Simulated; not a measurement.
Write the native input for the program that does the following.

```yaml
Task: band structure
Functional: r2SCAN
Potentials_or_basis: built-in PAW
Cutoff: "500 eV (not typed: the program's choice for these potentials)"
k_mesh: 6 × 6 × 6
Occupations: fermi-dirac, width 0.05 eV
Spin: spin-orbit coupling, no magnetisation
Path: "[[\"X\", \"G\", \"Y\"], [\"L\", \"G\", \"Z\"], [\"N\", \"G\", \"M\"], [\"R\", \"G\"]]"
Points_for_each_segment_of_the_path: 10
```

The system is Ta2O5.

```
Ta O
1.0
     4.41862   -3.32676    0.00000
     4.41862    3.32676    0.00000
    -4.17589    0.00000    4.45973
Ta O
2 5
Direct
  0.79473 0.76807 0.88091
  0.23193 0.20527 0.11909
  0.01684 0.50278 0.03111
  0.10721 0.08208 0.27369
  0.91792 0.89279 0.72631
  0.49722 0.98316 0.96889
  0.54314 0.45686 0.50000
```

The cell comes from a database or a generator and needn't be the stable form of this composition.

The input as run:

input.yaml

```yaml
crystal:
  lattice:
    - [4.418622, -3.326762, 0.0]
    - [4.418622, 3.326762, 0.0]
    - [-4.175894, 0.0, 4.459733]
  atoms:
    - { symbol: Ta, position: [0.794734, 0.768067, 0.880912] }
    - { symbol: Ta, position: [0.231933, 0.205266, 0.119088] }
    - { symbol: O, position: [0.016837, 0.502783, 0.031111] }
    - { symbol: O, position: [0.107214, 0.082077, 0.273689] }
    - { symbol: O, position: [0.917923, 0.892786, 0.726311] }
    - { symbol: O, position: [0.497217, 0.983163, 0.968889] }
    - { symbol: O, position: [0.54314, 0.45686, 0.5] }
hamiltonian:
  xc: r2scan
  pseudopotentials: { kind: paw_fr }
magnetization:
  noncollinear: true
  spin_orbit: true
kpoints:
  mp_grid: { grid: [6, 6, 6] }
  band_path:
    path:
      - [[0.0, -0.5, 0.5], [0.0, 0.0, 0.0], [-0.5, 0.0, 0.0]]
      - [[-0.5, -0.5, 0.5], [0.0, 0.0, 0.0], [0.5, 0.0, -0.5]]
      - [[0.5, -0.5, 0.0], [0.0, 0.0, 0.0], [0.0, 0.0, -0.5]]
      - [[0.0, -0.5, 0.0], [0.0, 0.0, 0.0]]
    npoints: 10
scf:
  occupations: { method: fermi_dirac, width: 0.05 }
  n_extra_bands: 17
output:
  forces: true
  stress: true
  eigenvalues: true
  fatbands: false
```

Potentials or basis: built-in PAW.

The run is started by

```bash
$ dft run input.yaml --threads 4 --pin off --max-ram 11264MiB --backend cpu --events-out ev --progress --plain --runs-dir out
```

Results of the run:

```json
{
 "Pressure": "-4.9 GPa",
 "Largest force": "0.686 eV/Å",
 "Band gap on the k mesh": "3.74 eV, indirect (least direct gap 3.87 eV)",
 "Band gap along the path": "3.73 eV, indirect (least direct gap 3.87 eV)"
}
```

Caveat: the PAW data sets come from PBE, with cores solved anew for the run's functional, which leaves a small shift of forces and pressure.

Run time: 2.8 min on 4 threads of Arm Neoverse V1 (shared host), peak memory 2.3 GiB.
